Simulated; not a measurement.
TaSe2:

```
Ta Se
1.0
     1.73590    1.00222    6.73927
    -1.73590    1.00222    6.73927
     0.00000   -2.00445    6.73927
Ta Se
1 2
Direct
  0.99994 0.99994 0.99994
  0.58417 0.58417 0.58417
  0.74889 0.74889 0.74889
```

Measurements of this composition are mostly on another form, of space group No. 194.

A run of the program on this cell left the log below. Logs are shortened: lines on timing, memory, paths and dates and some standing lists are left out, and cuts for length are marked.

```text
Warning: RAYON_NUM_THREADS=2 ignored (pool sized by the plan → 2); use --threads N
basis.fft_grid_basis auto: the FFT boxes are laid along the combinations [[1, 0, -1], [0, 1, -1], [0, 0, 1]] of the cell's own vectors, 3.472, 3.472 and 7.031 Å long. The dense box has 24×24×48 points. Along the cell's own vectors, as sized, it would have 48×48×48, 4.00 times as many. Of the 6 symmetry operations that the crystal satisfies within crystal.symmetry.tolerance (time reversal apart; of a slab, those that keep its plane) the dense box along the cell's own vectors carries 6, and the one as laid loses 4 of those. basis.fft_grid_basis: typed keeps the cell's own vectors: state it where this run's energies or levels are differenced outside the engine with another run's, or held beside a run that keeps those vectors.
Engine: dft, aarch64-unknown-linux-gnu
Pseudopotentials: kind: paw
Pseudopotential: Ta, paw, valence charge 13, recommended cutoff 420 eV (normal), Ta.paw
Pseudopotential: Se, paw, valence charge 16, recommended cutoff 420 eV (normal), Se.paw
Functional definition: PBE
  parameter kappa = 0.804
  parameter beta = 0.06672455060314922
  exchange = pbe_x(kappa = kappa, mu = beta*pi^2/3)
  correlation = pbe_c(beta = beta)
Crystal: 3 atoms, lattice volume = 70.348 Å³
Basis set: ecut = 420 eV, 1373 PW (Γ), FFT grids on a1−a3, a2−a3, a3, exchange–correlation on 48×48×96 points (8 copies of the dense FFT grid, shifted against one another)
Bands: 27, of which v1, the nominal top of the filled ones, is band 23 counted from 1 (22 counted from 0)
Symmetry: 6 space group operations
Space group: R3m (ITA 160), of the structure as read, at distance tolerance 4.1e-5 Å
k-points: 85 of 729 (time reversal used)
Non-local potential: Ta, projectors of the file, l = 0: 3, l = 1: 2, l = 2: 2, l = 3: 1
Non-local potential: Se, projectors of the file, l = 0: 2, l = 1: 2, l = 2: 3, l = 3: 1
PAW form: soft (Blöchl's): semilocal exchange-correlation on the pseudo side does not see the compensation charge
PAW one-centre angular grid: Ta, 590 points (default); XC on 64 Gauss nodes
PAW one-centre angular grid: Se, 590 points (default); XC on 64 Gauss nodes
Initial density: superposition of atomic densities (neutral atoms: chi_scale 0, normalization atom), corrected by the library's trained network
Initial wavefunctions: pseudopotential atomic-orbital guess
Functional: x = pbe(κ = 0.804, μ = 0.2195149727645171), c = pbe(β = 0.06672455060314922)
SCF iter   1: F=—  HF=-20872.859177 eV  |F-HF|=—  |Δ(HF+E_count)|=         —  Δρ=3.75e-3  dr2=1.26e-2  ethr=1.77e-3  ⟨swp⟩=6.4  Hψ=9814  notcnv=0
preconditioner: auto → LDOS  [metal: Δε(μ)=0.009 eV  Ē_g=8.268 eV  σ=0.011 eV  W_gap=0.40  n_scr=22 (ndim 8)  ℏωp=18.3 eV  f_vac=0.103  D(μ)=2.99/eV (n_scr^D=28)  β→1.0]
SCF iter   2: F=—  HF=-20872.864337 eV  |F-HF|=—  |Δ(HF+E_count)|=   5.16e-3  Δρ=1.16e-3  dr2=7.56e-4  ethr=2.79e-5  ⟨swp⟩=2.0  Hψ=3889  notcnv=0  defer=40
SCF iter   3: F=—  HF=-20872.864439 eV  |F-HF|=—  |Δ(HF+E_count)|=   1.02e-4  Δρ=5.77e-4  dr2=7.35e-4  ethr=1.68e-6  ⟨swp⟩=2.0  Hψ=4429  notcnv=0  defer=40
SCF iter   4: F=—  HF=-20872.864339 eV  |F-HF|=—  |Δ(HF+E_count)|=   1.00e-4  Δρ=1.68e-4  dr2=2.36e-5  ethr=1.63e-6  ⟨swp⟩=2.0  Hψ=3103  notcnv=0  defer=40
SCF iter   5: F=—  HF=-20872.864338 eV  |F-HF|=—  |Δ(HF+E_count)|=   9.98e-7  Δρ=4.80e-5  dr2=2.98e-6  ethr=5.25e-8  ⟨swp⟩=2.0  Hψ=4061  notcnv=0  defer=40
SCF iter   6: F=-20872.864337 eV  HF=-20872.864337 eV  |F-HF|=5.16e-8  |Δ(HF+E_count)|=   7.55e-7  Δρ=1.16e-5  dr2=7.16e-8  ethr=2.22e-10  ⟨swp⟩=5.6  Hψ=11225  notcnv=0
SCF 1 converged in 6 iterations: F = -20872.864337 eV  dr2 = 7.16e-8
  greatest PAW one-centre occupation: 1.000 electrons in one spin orbital (limit 2), on the Se atom at site 1 (counted from 0), in its partial waves of l = 2
SCF converged after 6 iterations
Free energy (F): -20872.864337 eV
Harris-Foulkes:  -20872.864337 eV  (|F-HF|=5.16e-8)
Internal energy: -20872.864161 eV  (E = F + TS)
E sigma→0 (E₀):  -20872.864249 eV
Entropy (-TS):   -0.000177 eV (-0.059 meV/atom)
Fermi energy:    10.095928 eV
--- Per-component energies (eV) ---
  E_band       = -918.118390
  E_kinetic    = 603.099140
  E_local      = -6044.542013  (includes V_loc(G=0)·N_el)
  E_nonlocal   = -1177.430531
  E_hartree    = 2888.297747
  E_xc         = -427.334733
  E_vxc        = -401.006559  (∫ρ·V_xc dr)
  E_paw        = -12218.988473  (= ΣΔE_a)
  E_vpaw       = 325.164523  (= ΣTr[D̂ρ^β])
  E_aug_tail   = -0.001000  (compensation charges beyond the density's cutoff)
  E_ewald      = -4495.964298
  E_smearing   = -0.000177  (= −TS)
  E_closure    = -0.000000  (closes the sum)
  Σ components = -20872.864337   (vs F -20872.864337, Δ=0.00e0)
--- Forces (eV/Å), atoms counted from 1 ---
  atom   1  Ta     0.00000000     0.00000000    -0.01567929
  atom   2  Se    -0.00000000     0.00000000    -0.10489427
  atom   3  Se     0.00000000     0.00000000     0.12045795
  max |Σ_I F_I| component: 1.16e-4 eV/Å
--- Stress (GPa, compression-positive) ---
        0.434043       0.000000       0.000000
        0.000000       0.434043       0.000000
        0.000000       0.000000       1.370372
  P = ⅓ Tr σ = 0.7462 GPa (7.462 kbar)
--- Band table (eV; the first three rows and the last of 85) ---
  k-point 0: bands = ["-57.9986", "-37.0596", "-37.0596", "-37.0569", "-37.0569", "-37.0378", "-37.0378", "-37.0356", "-37.0356", "-37.0282", "-37.0253", "-24.4908", "-24.4256", "-24.4256", "-3.9939", "-2.6024", "4.2877", "8.1272", "8.1272", "9.1570", "9.1570", "9.6072", "10.5229", "13.2275", "13.2275", "13.4488", "13.4488"]
  k-point 1: bands = ["-57.9977", "-37.0596", "-37.0593", "-37.0569", "-37.0566", "-37.0379", "-37.0378", "-37.0357", "-37.0356", "-37.0281", "-37.0252", "-24.4861", "-24.4485", "-24.4308", "-3.8426", "-2.5469", "4.4980", "7.5837", "8.2627", "8.5408", "8.8846", "9.6912", "10.5017", "12.8724", "13.1726", "13.3010", "13.5453"]
  k-point 2: bands = ["-57.9955", "-37.0595", "-37.0587", "-37.0569", "-37.0560", "-37.0380", "-37.0379", "-37.0359", "-37.0357", "-37.0278", "-37.0249", "-24.5060", "-24.4740", "-24.4441", "-3.4308", "-2.3966", "5.0430", "6.4950", "7.5327", "8.3326", "8.6046", "9.3701", "10.1509", "12.5175", "13.0711", "13.5455", "14.1352"]
  k-point 84: bands = ["-57.9977", "-37.0596", "-37.0593", "-37.0569", "-37.0566", "-37.0379", "-37.0379", "-37.0357", "-37.0356", "-37.0280", "-37.0253", "-24.4861", "-24.4485", "-24.4308", "-3.7046", "-2.7699", "5.2547", "7.5531", "7.5680", "8.2400", "8.9210", "9.0567", "10.9472", "13.0530", "13.1951", "13.3050", "13.6260"]
```

Q: What input gives this log?

A: Single point with PBE, no spin polarisation. The files as run (others can give the same):

input.yaml
```yaml
crystal:
  lattice:
    - [1.7359040624, 1.0022246777, 6.73926787]
    - [-1.7359040624, 1.0022246777, 6.73926787]
    - [0.0, -2.0044493554, 6.73926787]
  atoms:
    - { symbol: Ta, position: [0.99993793, 0.99993793, 0.99993793] }
    - { symbol: Se, position: [0.58417106, 0.58417106, 0.58417106] }
    - { symbol: Se, position: [0.74889101, 0.74889101, 0.74889101] }
hamiltonian:
  xc: pbe
  pseudopotentials: { kind: paw }
kpoints:
  mp_grid: { grid: [9, 9, 9] }
scf:
  occupations: { method: gaussian, width: 0.011 }
output:
  forces: true
  stress: true
  eigenvalues: true
```

Potentials or basis: built-in PAW.
Command:
```bash
$ dft run input.yaml --threads 2 --pin off --max-ram 5632MiB --backend cpu --events-out ev --progress --plain --runs-dir out
```
